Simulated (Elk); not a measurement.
**Tc in Elk: convergence with rgkmax**

The system is Tc.

```
Tc
1.0
     0.00000    1.95000    1.95000
     1.95000    0.00000    1.95000
     1.95000    1.95000    0.00000
Tc
1
Direct
  0.00000 0.00000 0.00000
```

This isn't the form of Tc at room conditions, which is hcp.

* Program: Elk 11.2.3 (patched build)
* Task: convergence study
* Functional: PBE
* Potentials or basis: APW+lo
* rgkmax: 4
* k mesh: 12 × 12 × 12
* Occupations: fermi-dirac, width 0.05 eV
* Spin: no spin polarisation

These are the settings of the first run; the series varies rgkmax, with any setting tied to it.

Hardware: 4 threads of Arm Neoverse V1, with other jobs on the host.

| rgkmax | energy less the tightest run, at zero smearing (meV/atom) | SCF cycles | CPU time (s) | peak memory (GiB) |
| --- | --- | --- | --- | --- |
| 4 | 8128.05 | 18 | 14 | 0.07 |
| 5 | 2861.93 | 18 | 15 | 0.07 |
| 6 | 955.20 | 16 | 14 | 0.07 |
| 7 | 220.76 | 16 | 14 | 0.07 |
| 8 | 35.93 | 17 | 16 | 0.07 |
| 9 | 3.60 | 17 | 17 | 0.07 |
| 10 | -0.90 | 18 | 20 | 0.07 |
| 11 | 0.00 | 18 | 22 | 0.07 |

Against the tightest run, the energy stays within 1 meV/atom from 10 on. The tightest run that finished is the yardstick and may itself not be fully converged.
